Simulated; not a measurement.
**TlF: moving F off its site**

TlF, Fmmm, a = 5.180 Å, b = 5.495 Å, c = 6.080 Å (as given, not relaxed at this level: -1.9 GPa). The structure is a COD entry; whether it is the stable form wasn't checked. The program: LDA, PAW, 420 eV, Γ-centred 8×8×8 mesh on 2 atoms, Gaussian smearing 0.05 eV; no spin polarisation.

```xyz
2
Lattice="0.0000 2.7475 3.0400 2.5900 0.0000 3.0400 2.5900 2.7475 0.0000" Properties=species:S:1:pos:R:3 pbc="T T T"
Tl    0.0000    0.0000    0.0000
F     2.5900    2.7475    3.0400
```

Atom 2 (F) moves by x along the unit vector (0.000, 0.000, 1.000), with its periodic images; all else is held. y is the free energy of the cell over the start, F the force along the path summed over the moved atoms. Symmetry makes y even in x.

| x (Å) | y (meV) | F (eV/Å) |
| --- | --- | --- |
| -0.5000 | -37.32 | -0.01 |
| -0.2500 | ? | ? |
| 0.0000 | 0.00 | 0.00 |
| 0.0625 | -1.11 | 0.04 |
| 0.1250 | -4.33 | 0.07 |
| 0.1875 | -9.38 | 0.09 |
| 0.3125 | -22.78 | 0.11 |
| 0.3750 | -29.53 | 0.10 |
| 0.4375 | -34.86 | 0.07 |

Task: Fit y = c2 x² + c4 x⁴ to the energies of the other rows, give the force constant, and predict energy and force of the missing row.

Result: Least squares on the rows shown. y = −287.58 x² + 552.62 x⁴. The force constant is 2 c2 = -0.575 eV/Å², negative: the site is a maximum along this line (for all images moving together, not for a lone atom). The force −dy/dx at the missing row is -0.11 eV/Å (computed -0.11). At x = -0.2500 the fit asked for gives -15.82 meV. The run gave -15.76 meV, so the fit is 0.06 meV too low, within twice the rms miss on the fitted rows (0.04 meV).

Spin–orbit coupling is left out, which can shift energies with elements as heavy as these.

Cost: 9 runs of about 0.76 core-minutes in all, on Arm Neoverse V1 (shared hosts).